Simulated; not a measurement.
## YHg on a mismatched substrate

Theory: DFT PBE, scalar-relativistic, plane waves, PAW. Settings: 420 eV cutoff, 12×12×12 k-mesh, Gaussian smearing of 0.10 eV, no spin polarisation.

Starting point, cell and atoms relaxed:

```
Y Hg
1.0
     3.72741    0.00000    0.00000
     0.00000    3.72741    0.00000
     0.00000    0.00000    3.72741
Y Hg
1 1
Direct
  0.50000 0.50000 0.50000
  0.00000 0.00000 0.00000
```

The a-b plane is strained alike in both directions, as on a substrate, while c and the atoms relax within the symmetry that the strain leaves. Stress is positive in compression; energies are free energies at the smearing used, per atom. In a metal the modulus and the response of c depend on the k mesh and the smearing, and in simple metals such as Al they can be off by tens of per cent.

Spin–orbit coupling is left out, which can shift energies with elements as heavy as these.

```
strain (%) c (Å)  σ in plane (GPa)  ΔE (meV/atom)
      -6.0  4.0767              3.07          39.15
      -4.0  3.9337              2.75          18.95
      -2.0  3.8238              1.49           4.85
      +0.0  3.7274             -0.01           0.00
      +2.0  3.6426             -1.58           4.99
      +4.0  3.5665             -3.14          20.24
      +6.0  3.4972             -4.57          45.34
```

Q: Get the biaxial modulus twice, from the stresses and from the energies of the innermost pair.

A: From stress: M = −Δσ/Δε = (1.49 − (-1.58)) / 0.040 = 77 GPa. Two in-plane directions each store σε/2, so the energy density is Mε²: M = (mean ΔE)/(V ε²) = 4.92 meV / (25.894 Å³ × 0.020²) × 0.16022 GPa Å³/meV = 76 GPa. The two agree.

Q: How well does Mε², with M from the stresses, predict the outermost points?

A: 44.6 meV predicted against 39.2 computed at -6.0 %; 44.6 meV predicted against 45.3 computed at +6.0 %. The departures hold terms beyond second order and the noise of the energies.

Q: How does c respond, and up to what thickness can a film with 1 % or 2 % misfit stay coherent on a thick substrate?

A: c answers with ε_c = −1.21 ε. In an isotropic solid that ratio is 2ν/(1 − ν), so ν = r/(2 + r) = 0.38. A film of thickness h stores Mε²h per area, 7.7 mJ/m² per nm at 1 %. The Matthews–Blakeslee balance for pure edge misfit dislocations, h = b/(8πf(1 + ν)) × (ln(h/b) + 1), with b taken as the in-plane vector a = 3.73 Å, solved by iteration, gives 3.5 nm at f = 1 % and 1.1 nm at 2 %. This is an isotropic estimate in which the moduli cancel; the real Burgers vector, glide system, anisotropy and slow kinetics can shift it by a factor of a few, mostly upward.

Wall-clock times with 2 atoms in the input, where recorded: PBE single point, 4 s; PBE cell relaxation (6 runs), 22 to 33 s each. They ran on one thread (processor not recorded). Each time covers all that its run computed. The program was a development build.
